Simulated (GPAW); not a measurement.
Write an ASE script for GPAW 26.7.0 that does the following.

```yaml
Task: single point
Functional: PBE
Potentials_or_basis: GPAW PAW data sets (gpaw-data 1.2.1)
Cutoff: 600 eV
Basis: pw
k_mesh: 8 × 8 × 8
Occupations: gaussian, width 0.02 eV
Spin: no spin polarisation
Maxiter: 150
```

BiSe:

```xyz
2
Lattice="0.0000 2.9950 2.9950 2.9950 0.0000 2.9950 2.9950 2.9950 0.0000" Properties=species:S:1:pos:R:3 pbc="T T T"
Bi    0.0000    0.0000    0.0000
Se    2.9950    2.9950    2.9950
```

Measurements of this composition are mostly on another form, of space group No. 164.

These files were run (other wordings do the same):

run.py

```python
from ase import Atoms
from ase.dft.bandgap import bandgap
from ase.io import write
from ase.units import Bohr, GPa
from gpaw import GPAW, PW
from gpaw.elf import elf_from_dft_calculation

atoms = Atoms(['Bi', 'Se'],
              cell=[[0.0, 2.995, 2.995],
                    [2.995, 0.0, 2.995],
                    [2.995, 2.995, 0.0]],
              scaled_positions=[[0.0, 0.0, 0.0],
                                [0.5, 0.5, 0.5]],
              pbc=True)

calc = GPAW(mode=PW(600),
            xc='PBE',
            kpts={'size': (8, 8, 8), 'gamma': True},
            occupations={'name': 'methfessel-paxton', 'order': 0, 'width': 0.02},
            nbands=20,
            convergence={'density': 1e-05, 'energy': 1e-05},
            maxiter=150,
            txt='gpaw.txt')
atoms.calc = calc
energy = atoms.get_potential_energy()
forces = atoms.get_forces()
stress = atoms.get_stress()
calc.write('gs.gpw')
write('result.traj', atoms)
print(f'Energy: {energy:.6f} eV')
print('Forces (eV/A):')
print(forces.round(4))
print('Stress (GPa):', (stress / GPa).round(3))
print('Fermi level:', round(calc.get_fermi_level(), 4), 'eV')
print(f'Gap: {bandgap(calc)[0]:.4f} eV, direct: {bandgap(calc, direct=True)[0]:.4f} eV')

# fields on the real-space grid
write('density.cube', atoms, data=calc.get_pseudo_density() * Bohr**3)
write('potential.cube', atoms, data=calc.get_electrostatic_potential())
write('elf.cube', atoms, data=elf_from_dft_calculation(calc).data)
```

Potentials or basis: GPAW PAW data sets (gpaw-data 1.2.1), pw.

The run is started by

```sh
$ OMP_NUM_THREADS=1 python run.py
```

Results of the run:

```
Pressure               : 5.8 GPa
Band gap on the k mesh : none (metal or under the smearing width)
```

Caveat: spin-orbit coupling is left out, which moves the levels of the heavy elements.

It took 20 s on 1 thread of Arm Neoverse V1, on a shared host, peak memory 0.16 GiB.
